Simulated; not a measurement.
MoS2:

```xyz
6
Lattice="3.1690 0.0000 0.0000 -1.5845 2.7444 0.0000 0.0000 0.0000 12.3240" Properties=species:S:1:pos:R:3 pbc="T T T"
Mo    1.5845    0.9148    9.2430
Mo    0.0000    1.8296    3.0810
S     1.5845    0.9148    4.6461
S     0.0000    1.8296   10.8081
S     1.5845    0.9148    1.5159
S     0.0000    1.8296    7.6779
```

```yaml
Program: an electronic-structure code
Task: relaxation of cell and atoms
Functional: PBE
Potentials_or_basis: built-in PAW
Cutoff: "420 eV (not typed: the program's choice for these potentials)"
k_mesh: 10 × 10 × 3
Occupations: fermi-dirac, width 0.05 eV
Spin: no spin polarisation
```

At the start: volume 17.86 Å³/atom.

Task: Where does the relaxation end?

Result: It ends after 14 steps and the volume is 21.63 Å³/atom (+21.1 %); space group P6_3/mmc (No. 194, to 0.05 Å).

Step by step:
| step | energy change (eV) | largest force (eV/Å) | volume (Å³) |
| --- | --- | --- | --- |
| 1 | 0.0000 | 0.0655 | 107.18 |
| 2 | -0.0401 | 0.3156 | 116.01 |
| 3 | -0.0785 | 0.0298 | 116.24 |
| 4 | -0.0866 | 0.0235 | 118.26 |
| 5 | -0.0905 | 0.0340 | 121.32 |
| 6 | -0.0908 | 0.0017 | 122.10 |
| 7 | -0.0908 | 0.0015 | 122.40 |
| 8 | -0.0965 | 0.0013 | 122.40 |
| 9 | -0.0982 | 0.0094 | 124.51 |
| 10 | -0.0991 | 0.0277 | 127.56 |
| 11 | -0.0993 | 0.0073 | 128.78 |
| 12 | -0.0992 | 0.0017 | 129.59 |
| 13 | -0.0991 | 0.0007 | 129.75 |
| 14 | -0.1001 | 0.0007 | 129.75 |

Final structure:
```
Mo S
1.0
     3.18492    0.00000    0.00000
    -1.59246    2.75822    0.00000
     0.00000    0.00000   14.77011
Mo S
2 4
Cartesian
  1.5925 0.9194 11.0776
  0.0000 1.8388 3.6925
  1.5925 0.9194 5.2552
  0.0000 1.8388 12.6403
  1.5925 0.9194 2.1298
  0.0000 1.8388 9.5149
```

Caveat: the volume moved by over 15 %; the plane-wave basis is chosen anew once the cell has moved, so the energies of steps on either side of that aren't comparable; this functional lacks dispersion, which binds the layers, so the pressure and a relaxed spacing across them are unreliable, and here the layers came unbound; the volume moved by +21 % from the deposited cell, more than functionals usually miss.

The PBE cell relaxation behind this (6 atoms in its input) took 2.3 min on 2 threads of Intel Xeon at 2.5 GHz (Skylake/Cascade Lake), with a peak memory of 0.47 GiB. Command: `dft run input.yaml --threads 2 --pin off --max-ram 5632MiB --backend cpu --events-out ev --progress --plain --runs-dir out`. The host was shared, and the program was a development build.
